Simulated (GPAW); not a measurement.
The system is SiO2.

```
CELL_PARAMETERS angstrom
3.97557 2.29530 2.61654
-3.97557 2.29530 2.61654
0.00000 -4.59060 2.61654
ATOMIC_POSITIONS crystal
Si 0.28433 0.50000 0.71567
Si 0.50000 0.71567 0.28433
Si 0.71567 0.28433 0.50000
O 0.33352 0.66648 0.00000
O 0.66648 0.00000 0.33352
O 0.00000 0.33352 0.66648
O 0.69051 0.50000 0.30949
O 0.50000 0.30949 0.69051
O 0.30949 0.69051 0.50000
```

The cell comes from a database or a generator and needn't be the stable form of this composition.

| Quantity | Value |
| --- | --- |
| Program | GPAW 26.7.0 |
| Task | relaxation of cell and atoms |
| Functional | PBE |
| Potentials or basis | GPAW PAW data sets (gpaw-data 1.2.1) |
| Cutoff | 800 eV |
| Basis | pw |
| k mesh | 3 × 3 × 3 |
| Occupations | fermi-dirac, width 0.05 eV |
| Spin | no spin polarisation |

At the start: pressure 6.8 GPa; volume 15.92 Å³/atom.

**Question.** Where does the relaxation end?

**Answer.** Over 18 steps the energy falls by 15.6 meV/atom and the volume is 16.59 Å³/atom (+4.2 %); space group R32 (No. 155, to 0.05 Å).

Step by step:
```tsv
step	energy change (eV)	largest force (eV/Å)	pressure (GPa)	volume (Å³)
1	0.0000	0.7207	6.84	143.26
2	-0.0488	0.4873	5.53	143.72
3	-0.1100	0.1712	1.93	145.16
4	-0.1141	0.1946	1.57	145.42
5	-0.1268	0.1375	0.43	146.55
6	-0.1295	0.1062	0.34	146.89
7	-0.1309	0.1028	0.44	147.07
8	-0.1323	0.0886	0.51	147.24
9	-0.1350	0.1188	0.52	147.69
10	-0.1372	0.0909	0.36	148.20
11	-0.1382	0.0270	0.15	148.47
12	-0.1384	0.0047	0.06	148.50
13	-0.1384	0.0152	0.03	148.49
14	-0.1385	0.0305	-0.01	148.51
15	-0.1389	0.0474	-0.06	148.57
16	-0.1394	0.0577	-0.11	148.77
17	-0.1402	0.0447	-0.10	149.07
18	-0.1407	0.0166	-0.04	149.29
```

Final structure:
```xyz
9
Lattice="4.0369 2.3307 2.6445 -4.0369 2.3307 2.6445 0.0000 -4.6614 2.6445" Properties=species:S:1:pos:R:3 pbc="T T T"
Si   -0.8671   -1.5018    3.9668
Si   -0.8671    1.5018    3.9668
Si    1.7341    0.0000    3.9668
O    -1.3493    2.3307    2.6445
O     2.6931    0.0032    2.6445
O    -1.3438   -2.3339    2.6445
O     0.7728    1.3385    3.9668
O     0.7728   -1.3385    3.9668
O    -1.5456    0.0000    3.9668
```

Caveat: the k mesh is coarse; the real-space grid changes only in steps as the cell moves.

Timing: a run of the PBE cell relaxation behind this (9 atoms in its input) needed 12 min of wall time on one thread of Arm Neoverse V1. The host was shared, so the time is rough.
